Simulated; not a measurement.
# Pt (P6_3/mmc): further runs

One crystal, Pt, is run at these levels: LDA; tasks: single point, equation of state.

Everything below comes from runs of the program. Logs are shortened: lines on timing, memory, paths and dates and some standing lists are left out, and cuts for length are marked.

## (1) The crystal as given

Symmetry: P6_3/mmc, No. 194, hexagonal system. Conventional cell: a = 2.761 Å, b = 2.761 Å, c = 4.792 Å, α = 90.00°, β = 90.00°, γ = 120.00°. Pt (site symmetry -6m2) is surrounded by 12 Pt at 2.76 to 2.88 Å.

This isn't the form of Pt at room conditions, which is fcc.

## (2) Single point, LDA, 14.87 Å³/atom (volume scaled by 0.94)

Input file input.yaml:

```yaml
crystal:
  lattice:
    - [2.704309688, 0.0, 0.0]
    - [-1.352154844, 2.3420008895, 0.0]
    - [0.0, 0.0, 4.6943078975]
  atoms:
    - { symbol: Pt, position: [0.3333333333, 0.6666666667, 0.25] }
    - { symbol: Pt, position: [0.6666666667, 0.3333333333, 0.75] }
hamiltonian:
  xc: lda
  pseudopotentials: { kind: paw }
kpoints:
  mp_grid: { grid: [11, 11, 6] }
scf:
  occupations: { method: fermi_dirac, width: 0.05 }
output:
  forces: true
  stress: true
  eigenvalues: true
```

Potentials or basis: built-in PAW.

The run is started by

```
dft run input.yaml --threads 2 --pin off --max-ram 5632MiB --backend cpu --events-out ev --progress --plain --runs-dir out
```

Log:

```text
Warning: RAYON_NUM_THREADS=2 ignored (pool sized by the plan → 2); use --threads N
Engine: dft, x86_64-unknown-linux-gnu
Pseudopotentials: kind: paw
Pseudopotential: Pt, paw, valence charge 18, recommended cutoff 420 eV (normal), Pt.paw
Functional definition: SPW92
  exchange = slater_x
  correlation = pw_c
Crystal: 2 atoms, lattice volume = 29.731 Å³
Basis set: ecut = 420 eV, 597 PW (Γ)
Bands: 22, of which v1, the nominal top of the filled ones, is band 18 counted from 1 (17 counted from 0)
Symmetry: 24 space group operations
Space group: P63/mmc (ITA 194), of the structure as read, at distance tolerance 3.1e-5 Å
k-points: 64 of 726
Non-local potential: Pt, projectors of the file, l = 0: 3, l = 1: 2, l = 2: 2, l = 3: 1
PAW form: soft (Blöchl's): semilocal exchange-correlation on the pseudo side does not see the compensation charge
PAW frozen core: Pt, regenerated for the run's functional, and the local potential with it (the file was generated under x = pbe(κ = 0.804, μ = 0.2195149727645171), c = pbe(β = 0.06672455060314922))
PAW one-centre angular grid: Pt, 590 points (default); XC on 64 Gauss nodes
Initial density: superposition of atomic densities (neutral atoms: chi_scale 0, normalization atom), corrected by the library's trained network
Initial wavefunctions: pseudopotential atomic-orbital guess
Functional: x = slater, c = lda
SCF iter   1: F=—  HF=-24489.848293 eV  |F-HF|=—  |Δ(HF+E_count)|=         —  Δρ=8.98e-3  dr2=9.54e-3  ethr=1.77e-3  ⟨swp⟩=5.5  Hψ=5658  notcnv=0
preconditioner: auto → Kerker (q_TF=auto, 2.817 Å⁻¹)  [metal: Δε(μ)=0.005 eV  Ē_g=9.600 eV  σ=0.050 eV  W_gap=0.03  n_scr=10 (ndim 8)  ℏωp=30.5 eV  f_vac=0.000  D(μ)=4.11/eV (n_scr^D=66)]
SCF iter   2: F=—  HF=-24489.848006 eV  |F-HF|=—  |Δ(HF+E_count)|=   2.87e-4  Δρ=4.62e-3  dr2=2.45e-3  ethr=2.65e-5  ⟨swp⟩=2.1  Hψ=2295  notcnv=0
SCF iter   3: F=—  HF=-24489.847478 eV  |F-HF|=—  |Δ(HF+E_count)|=   5.28e-4  Δρ=4.49e-4  dr2=2.78e-5  ethr=6.80e-6  ⟨swp⟩=2.1  Hψ=1973  notcnv=0
SCF iter   4: F=—  HF=-24489.847481 eV  |F-HF|=—  |Δ(HF+E_count)|=   3.66e-6  Δρ=8.66e-5  dr2=1.69e-6  ethr=7.73e-8  ⟨swp⟩=2.4  Hψ=2363  notcnv=0
iter 5 did not close the SCF: its close was put off for the readings that it lacked (scf_convergence_deferred on its scf_iter line)
SCF iter   5: F=-24489.847481 eV  HF=-24489.847481 eV  |F-HF|=3.30e-8  |Δ(HF+E_count)|=   2.08e-7  Δρ=1.99e-5  dr2=7.37e-8  ethr=4.69e-9  ⟨swp⟩=1.2  Hψ=1571  notcnv=0
SCF iter   6: F=-24489.847481 eV  HF=-24489.847481 eV  |F-HF|=6.73e-10  |Δ(HF+E_count)|=   2.21e-8  Δρ=4.68e-6  dr2=3.45e-9  ethr=2.05e-10  ⟨swp⟩=2.2  Hψ=5011  notcnv=0
SCF 1 converged in 6 iterations: F = -24489.847481 eV  dr2 = 3.45e-9
SCF converged after 6 iterations
Free energy (F): -24489.847481 eV
Harris-Foulkes:  -24489.847481 eV  (|F-HF|=6.73e-10)
Internal energy: -24489.814002 eV  (E = F + TS)
E sigma→0 (E₀):  -24489.830742 eV
Entropy (-TS):   -0.033479 eV (-16.740 meV/atom)
Fermi energy:    23.456588 eV
--- Per-component energies (eV) ---
  E_band       = -256.983370
  E_kinetic    = 1278.588207
  E_local      = -2904.925209  (includes V_loc(G=0)·N_el)
  E_nonlocal   = 413.898530
  E_hartree    = 1075.970308
  E_xc         = -521.649018
  E_vxc        = -606.614045  (∫ρ·V_xc dr)
  E_paw        = -18355.423137  (= ΣΔE_a)
  E_vpaw       = -589.870369  (= ΣTr[D̂ρ^β])
  E_aug_tail   = 0.000360  (compensation charges beyond the density's cutoff)
  E_ewald      = -5477.201781
  E_core_change = 0.927739  (= ΣΔE_core)
  E_smearing   = -0.033479  (= −TS)
  E_closure    = 0.000000  (closes the sum)
  Σ components = -24489.847481   (vs F -24489.847481, Δ=0.00e0)
--- Forces (eV/Å), atoms counted from 1 ---
  atom   1  Pt     0.00000000     0.00000000     0.00000000
  atom   2  Pt     0.00000000    -0.00000000     0.00000000
  max |Σ_I F_I| component: 9.25e-18 eV/Å
--- Stress (GPa, compression-positive) ---
        1.264701       0.000000       0.000000
        0.000000       1.264701       0.000000
        0.000000       0.000000      -1.944756
  P = ⅓ Tr σ = 0.1949 GPa (1.949 kbar)
--- Band table (eV; the first three rows and the last of 64) ---
  k-point 0: bands = ["-75.1901", "-75.1642", "-29.4243", "-29.1419", "-29.1419", "-29.0920", "-29.0920", "-29.0075", "13.0226", "15.7365", "19.0747", "19.6718", "19.6718", "20.0792", "20.0792", "21.4655", "21.4655", "22.4258", "23.2256", "23.2256", "28.4723", "38.4697"]
  k-point 1: bands = ["-75.1884", "-75.1659", "-29.3970", "-29.1386", "-29.1386", "-29.0954", "-29.0954", "-29.0360", "13.2730", "15.7038", "19.0120", "19.6380", "19.6380", "20.0051", "20.0051", "21.4276", "21.6534", "21.6534", "23.1714", "23.1714", "29.9175", "37.8231"]
  k-point 2: bands = ["-75.1836", "-75.1707", "-29.3219", "-29.1295", "-29.1295", "-29.1136", "-29.1045", "-29.1045", "13.9612", "15.4853", "18.9110", "19.6125", "19.6125", "19.8367", "19.8367", "19.9045", "22.0974", "22.0974", "22.9709", "22.9709", "32.8186", "37.2230"]
  k-point 63: bands = ["-75.1416", "-75.1416", "-29.5152", "-29.5152", "-29.4142", "-29.4142", "-29.1125", "-29.1125", "17.6535", "17.6535", "18.5403", "18.5403", "19.4488", "19.4488", "20.9229", "20.9229", "23.2962", "23.2962", "29.5120", "29.5120", "30.4978", "30.4978"]
```

Run time: 2.4 s. Hardware: 2 threads of Intel Xeon at 2.50GHz (Skylake/Cascade Lake), shared host; peak memory 0.33 GiB.

Results:

```
Free energy            : -24489.8475 eV
Pressure               : 0.2 GPa
Band gap on the k mesh : none (metal or under the smearing width)
```

Caveat: the PAW data sets come from PBE, with cores solved anew for the run's functional, which leaves a small shift of forces and pressure.

## (3) Single point, LDA, 15.18 Å³/atom (volume scaled by 0.96)

input.yaml: that of step 2 with these lines changed.

```diff
@@ -2,5 +2,5 @@
   lattice:
-    - [2.704309688, 0.0, 0.0]
-    - [-1.352154844, 2.3420008895, 0.0]
-    - [0.0, 0.0, 4.6943078975]
+    - [2.7233547499, 0.0, 0.0]
+    - [-1.361677375, 2.3584943969, 0.0]
+    - [0.0, 0.0, 4.727367493]
   atoms:
```

Potentials or basis: built-in PAW.

The run is started by

```
dft run input.yaml --threads 2 --pin off --max-ram 5632MiB --backend cpu --events-out ev --progress --plain --runs-dir out
```

Wall time 3.7 s (2 threads of Intel Xeon at 2.50GHz (Skylake/Cascade Lake), shared host); peak memory 0.33 GiB.

Results (log left out):

| Property | Result |
| --- | --- |
| Free energy | -24489.8361 eV |
| Pressure | -5.8 GPa |
| Band gap on the k mesh | none (metal or under the smearing width) |

Caveat: the PAW data sets come from PBE, with cores solved anew for the run's functional, which leaves a small shift of forces and pressure.

## (4) Single point, LDA, 15.50 Å³/atom (volume scaled by 0.98)

input.yaml: that of step 3 with these lines changed.

```diff
@@ -2,5 +2,5 @@
   lattice:
-    - [2.7233547499, 0.0, 0.0]
-    - [-1.361677375, 2.3584943969, 0.0]
-    - [0.0, 0.0, 4.727367493]
+    - [2.7421371004, 0.0, 0.0]
+    - [-1.3710685502, 2.3747603895, 0.0]
+    - [0.0, 0.0, 4.7599710578]
   atoms:
@@ -19 +19,5 @@
   eigenvalues: true
+  write_density: true
+  write_potential: true
+  elf: true
+  volumetric_format: npy
```

The run is started by

```
dft run input.yaml --threads 2 --pin off --max-ram 5632MiB --backend cpu --events-out ev --progress --plain --runs-dir out
```

Run time: 3.9 s. Hardware: 2 threads of Intel Xeon at 2.50GHz (Skylake/Cascade Lake), shared host; peak memory 0.34 GiB.

The run converged. Its results:

```
Free energy            : -24489.8026 eV
Pressure               : -11.1 GPa
Band gap on the k mesh : none (metal or under the smearing width)
```

Caveat: the PAW data sets come from PBE, with cores solved anew for the run's functional, which leaves a small shift of forces and pressure.

## (5) Single point, LDA, 15.81 Å³/atom

input.yaml: that of step 4 with these lines changed.

```diff
@@ -2,5 +2,5 @@
   lattice:
-    - [2.7421371004, 0.0, 0.0]
-    - [-1.3710685502, 2.3747603895, 0.0]
-    - [0.0, 0.0, 4.7599710578]
+    - [2.7606656158, 0.0, 0.0]
+    - [-1.3803328079, 2.3908065546, 0.0]
+    - [0.0, 0.0, 4.792134]
   atoms:
@@ -19,5 +19 @@
   eigenvalues: true
-  write_density: true
-  write_potential: true
-  elf: true
-  volumetric_format: npy
```

The run is started by

```
dft run input.yaml --threads 2 --pin off --max-ram 5632MiB --backend cpu --events-out ev --progress --plain --runs-dir out
```

Run time: 3.8 s. Hardware: 2 threads of Intel Xeon at 2.50GHz (Skylake/Cascade Lake), shared host; peak memory 0.33 GiB.

The run converged. Its results:

```yaml
Free_energy: -24489.7497 eV
Pressure: -15.6 GPa
Band_gap_on_the_k_mesh: none (metal or under the smearing width)
```

Caveat: the PAW data sets come from PBE, with cores solved anew for the run's functional, which leaves a small shift of forces and pressure.

## (6) Single point, LDA, 16.13 Å³/atom (volume scaled by 1.02)

input.yaml: that of step 5 with these lines changed.

```diff
@@ -2,5 +2,5 @@
   lattice:
-    - [2.7606656158, 0.0, 0.0]
-    - [-1.3803328079, 2.3908065546, 0.0]
-    - [0.0, 0.0, 4.792134]
+    - [2.7789487024, 0.0, 0.0]
+    - [-1.3894743512, 2.406640172, 0.0]
+    - [0.0, 0.0, 4.8238709117]
   atoms:
@@ -19 +19,5 @@
   eigenvalues: true
+  write_density: true
+  write_potential: true
+  elf: true
+  volumetric_format: npy
```

Potentials or basis: built-in PAW.

The run is started by

```
dft run input.yaml --threads 2 --pin off --max-ram 5632MiB --backend cpu --events-out ev --progress --plain --runs-dir out
```

It took 4 s on 2 threads of Intel Xeon at 2.50GHz (Skylake/Cascade Lake), shared host; peak memory 0.34 GiB.

The run converged. Its results:

- Free energy: -24489.6800 eV
- Pressure: -19.6 GPa
- Band gap on the k mesh: none (metal or under the smearing width)

Caveat: the PAW data sets come from PBE, with cores solved anew for the run's functional, which leaves a small shift of forces and pressure.

## (7) Single point, LDA, 16.45 Å³/atom (volume scaled by 1.04)

input.yaml: that of step 6 with these lines changed.

```diff
@@ -2,5 +2,5 @@
   lattice:
-    - [2.7789487024, 0.0, 0.0]
-    - [-1.3894743512, 2.406640172, 0.0]
-    - [0.0, 0.0, 4.8238709117]
+    - [2.7969943295, 0.0, 0.0]
+    - [-1.3984971647, 2.4222681435, 0.0]
+    - [0.0, 0.0, 4.8551956265]
   atoms:
@@ -19,5 +19 @@
   eigenvalues: true
-  write_density: true
-  write_potential: true
-  elf: true
-  volumetric_format: npy
```

The run is started by

```
dft run input.yaml --threads 2 --pin off --max-ram 5632MiB --backend cpu --events-out ev --progress --plain --runs-dir out
```

It took 2.8 s on 2 threads of Intel Xeon at 2.50GHz (Skylake/Cascade Lake), shared host; peak memory 0.34 GiB.

It converged, with:

```
Free energy            : -24489.5957 eV
Pressure               : -23.0 GPa
Band gap on the k mesh : none (metal or under the smearing width)
```

Caveat: the PAW data sets come from PBE, with cores solved anew for the run's functional, which leaves a small shift of forces and pressure.

## (8) Single point, LDA, 16.76 Å³/atom (volume scaled by 1.06)

input.yaml: that of step 7 with these lines changed.

```diff
@@ -2,5 +2,5 @@
   lattice:
-    - [2.7969943295, 0.0, 0.0]
-    - [-1.3984971647, 2.4222681435, 0.0]
-    - [0.0, 0.0, 4.8551956265]
+    - [2.8148100603, 0.0, 0.0]
+    - [-1.4074050301, 2.437697019, 0.0]
+    - [0.0, 0.0, 4.8861212732]
   atoms:
```

The run is started by

```
dft run input.yaml --threads 2 --pin off --max-ram 5632MiB --backend cpu --events-out ev --progress --plain --runs-dir out
```

Run time: 2.6 s. Hardware: 2 threads of Intel Xeon at 2.50GHz (Skylake/Cascade Lake), shared host; peak memory 0.34 GiB.

Results (log left out):

```yaml
Free_energy: -24489.4986 eV
Pressure: -26.0 GPa
Band_gap_on_the_k_mesh: none (metal or under the smearing width)
```

Caveat: the PAW data sets come from PBE, with cores solved anew for the run's functional, which leaves a small shift of forces and pressure.

## (9) Equation of state, LDA

Potentials or basis: built-in PAW.

This step only gathers the single runs of the series.

Results:

* Equilibrium volume: 14.88 Å³/atom (rough: see the caveat)
* Bulk modulus at fixed shape and positions: 301 GPa (rough)

Energy against volume, from the lowest point:
| volume (Å³/atom) | energy (meV/atom) |
| --- | --- |
| 14.866 | 0.00 |
| 15.182 | 5.68 |
| 15.498 | 22.44 |
| 15.815 | 48.87 |
| 16.131 | 83.72 |
| 16.447 | 125.89 |
| 16.763 | 174.42 |

Caveat: the minimum lies near or beyond the end of the volumes run; the cell was scaled at fixed shape and fractional positions, which overstates the stiffness of a crystal with free parameters, most of all of layers and chains.
